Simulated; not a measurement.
The system is YbS.

```
CELL_PARAMETERS angstrom
0.00000 2.83850 2.83850
2.83850 0.00000 2.83850
2.83850 2.83850 0.00000
ATOMIC_POSITIONS crystal
Yb 0.50000 0.50000 0.50000
S 0.00000 0.00000 0.00000
```

```yaml
Program: an electronic-structure code
Task: relaxation of cell and atoms
Functional: PBEsol
Dispersion: D4
Potentials_or_basis: built-in PAW
Cutoff: "420 eV (not typed: the program's choice for these potentials)"
k_mesh: 8 × 8 × 8
Occupations: fermi-dirac, width 0.05 eV
Spin: collinear spin, ferromagnetic start
Starting_moments: "[1.0, 0.0] μB"
```

At the start: volume 22.87 Å³/atom.

Q: Where does the relaxation end?

A: It ends after 5 steps and the volume is 19.97 Å³/atom (-12.7 %); space group Fm-3m (No. 225, to 0.05 Å); moment 0.00 μB per cell.

The path:
```
step  energy change (eV)  largest force (eV/Å)  volume (Å³)
   1              0.0000                0.0000        45.74
   2             -0.1557                0.0000        39.37
   3             -0.1572                0.0000        40.07
   4             -0.1574                0.0000        39.93
   5             -0.1565                0.0000        39.93
```

Final structure:
```xyz
2
Lattice="0.0000 2.7129 2.7129 2.7129 0.0000 2.7129 2.7129 2.7129 0.0000" Properties=species:S:1:pos:R:3 pbc="T T T"
Yb    2.7129    2.7129    2.7129
S     0.0000    0.0000    0.0000
```

Caveat: the plane-wave basis is chosen anew once the cell has moved, so the energies of steps on either side of that aren't comparable; the volume moved by -13 % from the deposited cell, more than functionals usually miss; without U or exact exchange the f levels are misplaced, which can close gaps and shift moments and volumes; pairwise dispersion overbinds metals, which lowers pressure and volume; the PAW data sets come from PBE, with cores solved anew for the run's functional, which leaves a small shift of forces and pressure; the starting moments weren't kept.

The PBEsol+D4 cell relaxation behind this (2 atoms in its input) took 13 s of wall time on 2 threads of Arm Neoverse V1, with a peak memory of 0.37 GiB. Launch command: `dft run input.yaml --threads 2 --pin off --max-ram 5632MiB --backend cpu --events-out ev --progress --plain --runs-dir out`. The host was shared, so the time is rough. The program was a development build.
